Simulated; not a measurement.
Permittivity against band gap in insulators

Plane-wave DFT, PBE, scalar-relativistic PAW potentials, cutoff 420 eV, no spin-orbit coupling; no spin polarisation. Relaxed crystals; ε∞, Born charges and zone-centre modes by linear response, the static permittivity ε0 as ε∞ plus the sum over polar modes (harmonic, 0 K, means of the diagonal; stability checked at Γ only), gaps on the k mesh. A strong mode gives over 5 % of ε0 − ε∞.

```csv
crystal,k mesh,gap (eV),ε∞,largest Born charge (e),lowest strong polar mode (cm⁻¹),ε0
Al₂O₃ (R-3c),6×6×6,5.85,3.27,2.99,373,11.0
Si₂N₂O (Cmc2_1),6×6×6,4.91,3.38,3.34,353,6.3
YOF (R-3m),6×6×6,4.98,3.41,3.68,212,14.1
AlN (P6_3mc),12×12×6,4.03,4.55,2.58,594,8.8
```

The lattice part ε0 − ε∞ is a sum over polar modes of terms that go as (mode charge)²/(Mω² V), with M the moving mass and V the cell volume. Mω² is the mode's spring constant, so weak springs, large Born charges and dense packing raise it. It is largest in YOF (R-3m) (10.7), which also has the lowest strong polar mode.

Q: How thick may each film be at an equivalent oxide thickness of 1 nm, and which holds back direct tunnelling best?

A: A film of permittivity κ = ε0 and thickness t has the capacitance of SiO₂ (κ = 3.9) of thickness t × 3.9/κ, so t = κ/3.9 nm: Al₂O₃ (R-3c) 2.8 nm, Si₂N₂O (Cmc2_1) 1.6 nm, YOF (R-3m) 3.6 nm, AlN (P6_3mc) 2.3 nm. The tunnelling current falls as exp(−2t√(2m*Φ)/ħ), so at fixed capacitance the exponent goes as κ√(m*Φ). Band offsets and tunnelling masses weren't computed; with a barrier in proportion to the gap and equal masses the measure is κ√E_g: YOF (R-3m) 31, Al₂O₃ (R-3c) 27, AlN (P6_3mc) 18, Si₂N₂O (Cmc2_1) 14. By it YOF (R-3m) leads, with the highest κ too. A real choice also needs offsets of over 1 eV to both bands of the channel, stability against it, and few traps; Kohn–Sham gaps are too small and ε∞ somewhat too large, and films are often amorphous or of another phase.

Cost: about 29 core-minutes for the runs cited, on Intel Xeon 6975P-C (Granite Rapids), AMD EPYC (Zen 3), AMD EPYC 9R45 (Zen 5) and other processors (shared hosts).